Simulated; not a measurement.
Crystal: Ti3Nb.

```
Nb Ti
1.0
     9.04699    0.00000    0.00000
     0.00000    1.60600    2.41040
     0.00000   -1.60600    2.41040
Nb Ti
1 3
Direct
  0.50000 0.23464 0.23464
  0.75155 0.79134 0.79134
  0.24845 0.79134 0.79134
  0.00000 0.18267 0.18267
```

The cell comes from a database or a generator and needn't be the stable form of this composition.

```yaml
Program: an electronic-structure code
Task: single point
Functional: PBEsol
Potentials_or_basis: all-electron LAPW, scalar-relativistic
Cutoff: 232 eV (chosen from the basis error)
Basis_error_allowed: 0.001 eV/atom
k_mesh: 3 × 10 × 10
Occupations: fermi-dirac, width 0.05 eV
Spin: no spin polarisation
```

On this cell: pressure -4.7 GPa; largest force 0.073 eV/Å; band gap on the k mesh none (metal or under the smearing width).

The same run follows on a disturbed copy (atoms moved at random, drawn with an rms of 0.05 Å):

```
CELL_PARAMETERS angstrom
9.04699 0.00000 0.00000
0.00000 1.60600 2.41040
0.00000 -1.60600 2.41040
ATOMIC_POSITIONS crystal
Nb 0.50205 0.21928 0.24514
Ti 0.75108 0.79608 0.78212
Ti 0.24870 0.79124 0.78204
Ti 0.99813 0.19640 0.15770
```

What changes?

The energy (extrapolated to zero smearing) moves by +1.8 meV/atom; pressure -4.7 GPa; largest force 0.194 eV/Å; band gap on the k mesh none (metal or under the smearing width).

Forces in eV/Å, atoms in the order of the input:
```
Nb  -0.108  0.145  0.070
Ti  -0.021 -0.039 -0.035
Ti   0.046 -0.020 -0.016
Ti   0.082 -0.086 -0.019
```

Stress tensor (GPa, compression positive):
```
-4.38  0.01  0.04
 0.01 -4.53 -0.09
 0.04 -0.09 -5.10
```

Cost: of two timed runs behind this (PBEsol single point; inputs of 4 atoms), the shorter took 34 s of wall time and the longer 1.8 min, on 2 threads of Intel Xeon Platinum 8488C (Sapphire Rapids). Launch command: `dft run input.yaml --threads 2 --pin off --max-ram 8192MiB --backend cpu --events-out ev --progress --plain --runs-dir out`. The hosts were shared, so the times are rough. The program was a development build.
